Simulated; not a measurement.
The system is MnRh.

```xyz
2
Lattice="3.0440 0.0000 0.0000 0.0000 3.0440 0.0000 0.0000 0.0000 3.0440" Properties=species:S:1:pos:R:3 pbc="T T T"
Rh    1.5220    1.5220    1.5220
Mn    0.0000    0.0000    0.0000
```

Program: an electronic-structure code. Alike in all runs: task band structure; spin collinear, ferromagnetic start; cell as given; cutoff (eV) 277; smearing fermi-dirac 0.05 eV; basis error allowed 0.001 eV/atom.

Task: Order these runs on this cell by their pressure, lowest first.
A. level LDA; potentials or basis all-electron LAPW, scalar-relativistic; k mesh 9 × 9 × 9
B. level PBEsol; potentials or basis all-electron LAPW, scalar-relativistic; k mesh 7 × 7 × 7
C. level PBEsol; potentials or basis all-electron LAPW, non-relativistic; k mesh 9 × 9 × 9

Result: A (-16.5 GPa), B (-10.2 GPa), C (-4.2 GPa).

Caveats: the k mesh is thin for a metal, which can move the energy by tens of meV per atom (some runs); relativity is left out, which matters for the heavier elements (some runs).

Not every run made on this cell is shown here.

Wall time of the runs with 2 atoms in the input: LDA band structure, 5.6 s on 2 threads of AMD EPYC 9R45 (Zen 5); PBEsol band structure (2 runs), 13 to 14 s each on 2 threads of Arm Neoverse V2. The times give a sense of scale, and aren't a controlled comparison. The hosts were shared with other jobs. The program was a development build.
